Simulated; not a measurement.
SrZrO3 (I4/mcm) from a database of computed structures at its r2SCAN geometry, run at 3 levels of theory. No magnetic order and no zero-point or thermal motion.

The PBE+SOC input:
```yaml
crystal:
  lattice:
    - [-2.8861362312, 2.8861362312, 4.1781662196]
    - [2.8861362312, -2.8861362312, 4.1781662196]
    - [2.8861362312, 2.8861362312, -4.1781662196]
  atoms:
    - { symbol: Sr, position: [0.75, 0.25, 0.5] }
    - { symbol: Sr, position: [0.25, 0.75, 0.5] }
    - { symbol: Zr, position: [0.0, 0.0, 0.0] }
    - { symbol: Zr, position: [0.5, 0.5, 0.0] }
    - { symbol: O, position: [0.1922327921, 0.6922327921, 0.8844655843] }
    - { symbol: O, position: [0.6922327921, 0.8077672079, 0.5] }
    - { symbol: O, position: [0.3077672079, 0.1922327921, 0.5] }
    - { symbol: O, position: [0.8077672079, 0.3077672079, 0.1155344157] }
    - { symbol: O, position: [0.25, 0.25, 0.0] }
    - { symbol: O, position: [0.75, 0.75, 0.0] }
kpoints:
  mp_grid: { grid: [6, 6, 6] }
  band_path:
    path:
      - [0.0, 0.0, 0.0]
      - [0.0, 0.0, 0.5]
      - [0.25, 0.25, 0.25]
      - [0.0, 0.5, 0.0]
      - [0.5, 0.5, -0.5]
      - [0.3692895047, 0.6307104953, -0.3692895047]
      - [-0.3692895047, 0.3692895047, 0.3692895047]
      - [-0.2385790093, 0.2385790093, 0.5]
      - [0.5, 0.5, -0.2385790093]
      - [0.0, 0.0, 0.427083]
      - [0.0, 0.0, 0.1]
    npoints: 1
hamiltonian:
  xc: pbe
scf:
  occupations: { method: fixed }
  n_extra_bands: 12
magnetization:
  noncollinear: true
  spin_orbit: true
output:
  forces: true
  stress: true
  eigenvalues: true
```

Main results, then, where recorded, the levels near the gap in eV from the Fermi energy (columns number the bands from 0), one row a point of the path (Γ, X, P, N, M, S, S₀, R, G, Γ–X (0.85), Γ–X (0.20)):
```
Crystal: 10 atoms, lattice volume = 139.213 Å³
Symmetry: 16 space group operations + 16 with time reversal
Magnetic group: BNS 140.542 (UNI 1202)
```
```
Basis set: ecut = 420 eV, 2717 PW (Γ)
k-points: 30 of 216
SCF converged after 10 iterations
Free energy (F): -18881.622406 eV
Fermi energy:    9.000796 eV
--- Forces (eV/Å), atoms counted from 1 ---
  atom   1  Sr      0.00000      0.00000      0.00000
  atom   2  Sr      0.00000      0.00000      0.00000
  atom   3  Zr      0.00000      0.00000      0.00000
  atom   4  Zr      0.00000      0.00000      0.00000
  atom   5  O     -0.03931    -0.03931      0.00000
  atom   6  O       0.03931    -0.03931      0.00000
  atom   7  O     -0.03931      0.03931      0.00000
  atom   8  O       0.03931      0.03931      0.00000
  atom   9  O       0.00000      0.00000      0.00000
  atom  10  O       0.00000      0.00000      0.00000
--- Stress (GPa, compression-positive) ---
        2.857266       0.000000       0.000000
        0.000000       2.857266       0.000000
        0.000000       0.000000       2.777596
  P = ⅓ Tr σ = 2.8307 GPa (28.307 kbar)
```

PBE+SOC gives an indirect gap of 3.69 eV, from Γ–X (0.85 of the way from Γ) to Γ; the least direct gap is 3.75 eV at Γ.

Q: Another run on the same cell gave
```
Basis set: ecut = 500 eV, 3559 PW (Γ)
k-points: 30 of 216
SCF converged after 8 iterations
Free energy (F): -18932.034319 eV
Fermi energy:    8.671763 eV
--- Forces (eV/Å), atoms counted from 1 ---
  atom   1  Sr      0.00000      0.00000      0.00000
  atom   2  Sr      0.00000      0.00000      0.00000
  atom   3  Zr      0.00000      0.00000      0.00000
  atom   4  Zr      0.00000      0.00000      0.00000
  atom   5  O     -0.00391    -0.00391      0.00000
  atom   6  O       0.00391    -0.00391      0.00000
  atom   7  O     -0.00391      0.00391      0.00000
  atom   8  O       0.00391      0.00391      0.00000
  atom   9  O       0.00000      0.00000      0.00000
  atom  10  O       0.00000      0.00000      0.00000
--- Stress (GPa, compression-positive) ---
       -0.015190       0.000000       0.000000
        0.000000      -0.015190       0.000000
        0.000000       0.000000       0.018389
  P = ⅓ Tr σ = -0.0040 GPa (-0.040 kbar)
```
```tsv
band_35	band_36	band_37	band_38	band_39	band_40	band_41	band_42
-0.187	-0.102	-0.102	-0.073	-0.073	4.230	4.230	4.563
-0.974	-0.585	-0.359	-0.278	0.000	4.477	6.081	6.150
-1.119	-0.478	-0.478	-0.404	-0.404	5.488	5.488	6.189
-0.732	-0.506	-0.506	-0.233	-0.233	5.849	5.849	5.940
-1.022	-0.704	-0.134	-0.134	-0.133	4.818	5.907	5.907
-0.775	-0.736	-0.627	-0.362	-0.084	5.339	5.775	5.777
-0.775	-0.736	-0.627	-0.362	-0.084	5.339	5.775	5.777
-0.810	-0.568	-0.445	-0.318	-0.312	5.278	5.706	5.986
-0.810	-0.568	-0.445	-0.318	-0.312	5.278	5.706	5.986
-0.831	-0.730	-0.355	-0.287	0.000	4.464	5.995	6.095
-0.326	-0.222	-0.153	-0.148	-0.049	4.251	4.413	4.746
```
Which level of theory gave it?

A: It is r2SCAN, on 6×6×6; the blocks that differ from the first input, but for the band path:
```yaml
hamiltonian:
  xc: r2scan
scf:
  occupations: { method: fixed }
  n_extra_bands: 6
```
(magnetization left out)
The r2SCAN gap is indirect, 4.23 eV (X to Γ), below the direct gap of 4.30 eV at Γ–X (0.20 of the way from Γ). The mean stress is close to zero (0.00 GPa).

Q: In the first input these blocks are replaced (the band path and keys that only write files left aside):
```yaml
kpoints:
  mp_grid: { grid: [4, 4, 4] }
hamiltonian:
  xc: hse06
scf:
  occupations: { method: fixed }
  n_extra_bands: 6
```
(magnetization left out)
What comes out?

A:
```
Basis set: ecut = 420 eV, 2717 PW (Γ)
k-points: 13 of 64
Exchange kernel: α = 0.2500, screened, ω = 0.2079 Å⁻¹, Wigner–Seitz truncation, v(0) = 1046.4684 eV·Å³, q-mesh 4×4×4
hybrid outer 1: dexx = +4.615e-2 eV, tail = 6.63e-5 eV
hybrid outer 2: dexx = +1.656e-6 eV, tail = 1.82e-8 eV, Δε = 2.00e-3 eV, ΔF = 2.17e-3 eV/Å
hybrid SCF converged: 2 outer / 13 inner (+2 warm-up)
Free energy (F): -18887.759376 eV
Fermi energy:    7.962504 eV
--- Forces (eV/Å), atoms counted from 1 ---
  atom   1  Sr      0.00000      0.00000      0.00000
  atom   2  Sr      0.00000      0.00000      0.00000
  atom   3  Zr      0.00000      0.00000      0.00000
  atom   4  Zr      0.00000      0.00000      0.00000
  atom   5  O       0.03821      0.03821      0.00000
  atom   6  O     -0.03821      0.03821      0.00000
  atom   7  O       0.03821    -0.03821      0.00000
  atom   8  O     -0.03821    -0.03821      0.00000
  atom   9  O       0.00000      0.00000      0.00000
  atom  10  O       0.00000      0.00000      0.00000
--- Stress (GPa, compression-positive) ---
       -1.193994       0.000000       0.000000
        0.000000      -1.193994       0.000000
        0.000000       0.000000      -1.542827
  P = ⅓ Tr σ = -1.3103 GPa (-13.103 kbar)
```
```tsv
band_35	band_36	band_37	band_38	band_39	band_40	band_41	band_42
-0.252	-0.151	-0.151	-0.075	-0.075	5.222	5.222	5.585
-1.062	-0.723	-0.449	-0.357	0.000	5.497	7.210	7.271
-1.199	-0.590	-0.590	-0.433	-0.433	6.575	6.575	7.315
-0.786	-0.539	-0.539	-0.274	-0.274	6.939	6.939	7.038
-1.112	-0.860	-0.193	-0.193	-0.175	5.865	7.015	7.015
-0.865	-0.814	-0.726	-0.411	-0.129	6.411	6.867	6.875
-0.865	-0.814	-0.726	-0.411	-0.129	6.411	6.867	6.875
-0.886	-0.690	-0.548	-0.362	-0.338	6.342	6.801	7.097
-0.886	-0.690	-0.548	-0.362	-0.338	6.342	6.801	7.097
-0.908	-0.872	-0.443	-0.365	0.000	5.482	7.116	7.211
-0.373	-0.288	-0.206	-0.155	-0.052	5.245	5.414	5.775
```
The HSE06 gap is indirect, 5.22 eV (X to Γ), below the direct gap of 5.30 eV at Γ. With the atoms held, the mean pressure is -1.3 GPa (compression positive). (The program warns that its thresholds are loose for a hybrid's stress.)

Small level splittings and stresses of the hybrids carry the error of their coarser meshes.

Totals of different functionals, or with and without spin-orbit coupling, can't be compared.

Only the levels marked +SOC include spin-orbit coupling.

Time and hardware: 6 timed runs behind this (inputs of 10 atoms) needed 5.1 to 74 s of wall time each (median 14 s), on 4 threads of Intel Xeon 6975P-C (Granite Rapids). For example: r2SCAN single point, 5.1 s; PBE band structure, 5.5 s; PBE relaxation, 11 s; r2SCAN relaxation, 17 s; HSE06 single point, 74 s. Launch command: `dft run input.yaml --threads 4 --pin off --max-ram 6451MiB --backend cpu --events-out ev --progress --plain --runs-dir out`. Each time covers all that its run computed. The hosts were shared, and the program was a development build.
